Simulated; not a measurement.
## All-electron card of CsH

```
Cs H
1.0
     0.00000    3.19125    3.19125
     3.19125    0.00000    3.19125
     3.19125    3.19125    0.00000
Cs H
1 1
Cartesian
  0.0000 0.0000 0.0000
  3.1913 3.1913 3.1913
```

Atom numbers follow the list: Cs1, H2.

Structure from Materials Project entry mp-1057286 (possibly hypothetical), not relaxed further.

Spin–orbit coupling is left out, though it moves levels of the heavy atoms by tenths of an eV or more.

Levels of theory: DFT, r2SCAN, all-electron LAPW, scalar-relativistic; DFT, r2SCAN, PAW with the program's default frozen-core files, scalar-relativistic.

For LAPW: a Γ-centred 7×7×7 k mesh, Fermi–Dirac smearing of 0.02 eV, basis error target 0.5 meV/atom, no spin polarisation. PAW takes a cutoff of 500 eV at this cell (files made with PBE, cores remade for this functional). The runs share mesh, smearing and spin set-up. Values come from LAPW unless marked.

```
Bader charges (from the PAW run) : Cs1 +0.77, H2 -0.77 e
Pressure at this cell            : -0.01 GPa
Volume per atom                  : 32.50 Å³
```

**Question.** Give the computed value. Löwdin charges (with 0.07 e of the cell spilling out of the atomic basis, so their sizes and signs hang on that basis).

**Answer.** Cs1 0.73, H2 -0.66 e.

**Question.** Predict this quantity. Band gap.

**Answer.** 2.68 eV, direct at L (0.5, 0.5, 0.5).

Of two timed runs behind this (inputs of 2 atoms), the shorter took 7.6 s of wall time and the longer 15 s, on one thread of Arm Neoverse V2. Launch command: `dft run input.yaml --threads 1 --pin off --max-ram 2048MiB --backend cpu --events-out ev --progress --plain --runs-dir out`. The hosts were shared, and the program was a development build.
